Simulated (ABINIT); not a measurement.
Runs of ABINIT 10.8.3 (patched build) on MnPt. Symmetry: P4/mmm, No. 123, tetragonal system. The conventional cell has a = 2.830 Å, b = 2.830 Å, c = 3.660 Å, α = 90.00°, β = 90.00°, γ = 90.00°. Around Pt (site symmetry 4/mmm) lie 8 Mn at 2.71 Å and 4 Pt at 2.83 Å. Mn (site symmetry 4/mmm) is surrounded by 8 Pt at 2.71 Å and 4 Mn at 2.83 Å. 

```tsv
task	cell	k mesh	cutoff (eV)	smearing	cutoff smearing ecutsm (Ha)	stop of the response cycle (tolvrs)	acoustic sum rule (asr)	bands in the sums	broadening (eV)	mesh quality	gap on the mesh (eV)	pressure (GPa)	moment (μB)
phonons	cell relaxed at zero pressure by an earlier run	8 × 8 × 8	1306	cold (ABINIT) 0.136 eV	0.5	1e-10	1	-	-	not flagged	none	-0.2	(b)
optical spectrum	as given	12 × 12 × 10, shifted	1143	gaussian 0.1 eV	-	-	-	24	0.05	not flagged	-	-4.9	(a)
relaxation of cell and atoms	relaxed	7 × 7 × 5	1306	fermi-dirac 0.05 eV	0.5	-	-	-	-	not flagged	none	0.0	4.25
single point	cell relaxed	7 × 7 × 5	1306	fermi-dirac 0.05 eV	-	-	-	-	-	coarse	none	0.0	4.25
single point	as given	7 × 7 × 5	1143	fermi-dirac 0.05 eV	-	-	-	-	-	not flagged	none	-5.0	4.16
```

Alike in all rows: level PBEsol; potentials or basis PseudoDojo NC SR PBEsol v0.4.1 standard; spin collinear, ferromagnetic start.

Fill in the values left out.

(a) 4.20; (b) 4.26.

Caveats: some runs use coarse meshes; the mesh is coarse for a metal's response (some runs); this build's spin-polarised response under this functional may be imprecise (some runs); the intraband (Drude) term is left out (some runs); spectra need much finer meshes, so this one isn't converged (some runs); independent-particle spectra lack excitons (some runs).

A k mesh can miss the band edges, and the runs leave out spin-orbit coupling on Pt.

A gap of «none» marks a metal or a gap under the smearing width.

Timing: 5 timed runs behind this took 29 s to 8 min of wall time each (median 4.4 min), on 4 MPI ranks of AMD EPYC 9R45 (Zen 5) or Arm Neoverse V2. Of these: PBEsol single point (2 runs, 2 atoms), 29 to 39 s each; PBEsol cell relaxation (2 atoms), 4.4 min; PBEsol phonon run, 8 min. The times give a sense of scale, and aren't a controlled comparison. The hosts were shared with other jobs, which can slow a run.
